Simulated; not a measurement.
The system is SrO.

```
Sr O
1.0
     3.55329    0.00000    0.00000
    -1.77664    3.07724    0.00000
     0.00000    0.00000    6.21730
Sr O
2 2
Direct
  0.66667 0.33333 0.75000
  0.33333 0.66667 0.25000
  0.00000 0.00000 0.50000
  0.00000 0.00000 0.00000
```

Measurements of this composition are mostly on another form, of space group No. 225.

Base run:

| Property | Result |
| --- | --- |
| Program | unnamed code |
| Functional | r2SCAN |
| Potentials or basis | all-electron LAPW, scalar-relativistic |
| Cutoff | 199 eV (chosen from the basis error) |
| Basis error allowed | 0.002 eV/atom |
| k mesh | 9 × 9 × 5 |
| Occupations | fermi-dirac, width 0.05 eV |
| Spin | no spin polarisation |

Its results: band gap on the k mesh 3.56 eV, indirect (least direct gap 3.66 eV); pressure -0.4 GPa.

Q: The run is repeated on the same cell with these changes: functional from r2SCAN to PBE. What comes out?

A: Band gap on the k mesh 3.08 eV, direct; pressure 1.4 GPa.

r2SCAN gives the wider gap, since meta-GGAs in the generalised Kohn-Sham scheme recover part of the derivative discontinuity.

Wall time of the runs with 4 atoms in the input: PBE band structure, 12 s; r2SCAN band structure, 14 s. They ran on 2 threads of Intel Xeon Platinum 8488C (Sapphire Rapids). The times give a sense of scale, and aren't a controlled comparison. The hosts were shared with other jobs. The program was a development build.
